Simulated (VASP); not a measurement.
# FeO: hyperfine tensors, 5 variants

FeO, Fm-3m (no. 225), 2 atoms in the cell. PBE, hyperfine tensors; PAW potentials Fe, O (PBE set).

| Cell | Contact coupling of O (MHz) | Contact coupling of Fe (MHz) | Time (s) |
|---|---|---|---|
| strain = -0.02 | -66.9 | -12.0 | 65 |
| strain = -0.01 | -65.9 | -12.2 | 66 |
| as given | -64.9 | -12.4 | 57 |
| strain = 0.01 | -63.9 | -12.4 | 69 |
| strain = 0.02 | -63.4 | -12.2 | 112 |

Limits: The strain is along z alone, with the lattice in the plane and the fractional coordinates held; the run is of a ferromagnetic state, which has no gap here; the crystal's own order may differ; these potentials hold the 3s shell of Fe in the core; contact fields depend strongly on where it sits.

## Input of the first row

INCAR:
```
GGA      = PE             # functional
PREC     = Accurate       # precision mode
ENCUT    = 600            # plane-wave cutoff, eV
EDIFF    = 1E-7           # SCF threshold, eV
LREAL    = F              # projectors in reciprocal space
LASPH    = T              # aspherical terms in the spheres
ALGO     = Normal         # electronic algorithm
NELM     = 120            # most SCF steps
LWAVE    = F              # write WAVECAR
LCHARG   = F              # write CHGCAR
ISMEAR   = 0              # smearing method
SIGMA    = 0.02           # smearing width, eV
ISPIN    = 2              # spin polarisation
MAGMOM   = 3 0            # initial moments
LORBIT   = 11             # projections on sites
LMAXMIX  = 4              # l up to which the mixer works
KPAR     = 2            
LHYPERFINE= T            
NGYROMAG = 1.3789 -5.7742
```

KPOINTS:
```
k-points
0
Gamma
  10 10 10
```

POSCAR:
```
FeO
1.0
    0.0000000000      2.1554000000      2.1122920000
    2.1554000000      0.0000000000      2.1122920000
    2.1554000000      2.1554000000      0.0000000000
Fe O
1 1
Direct
    0.0000000000      0.0000000000      0.0000000000
    0.5000000000      0.5000000000      0.5000000000
```

Commands:
```
cat potpaw_PBE.64/Fe/POTCAR potpaw_PBE.64/O/POTCAR > POTCAR
mpirun -np 2 vasp_std > vasp.out
```

VASP 6.6.1 took 65 s on 2 cores (Intel Xeon Platinum 8259CL @ 2.50GHz (Skylake/Cascade Lake)), a shared host.
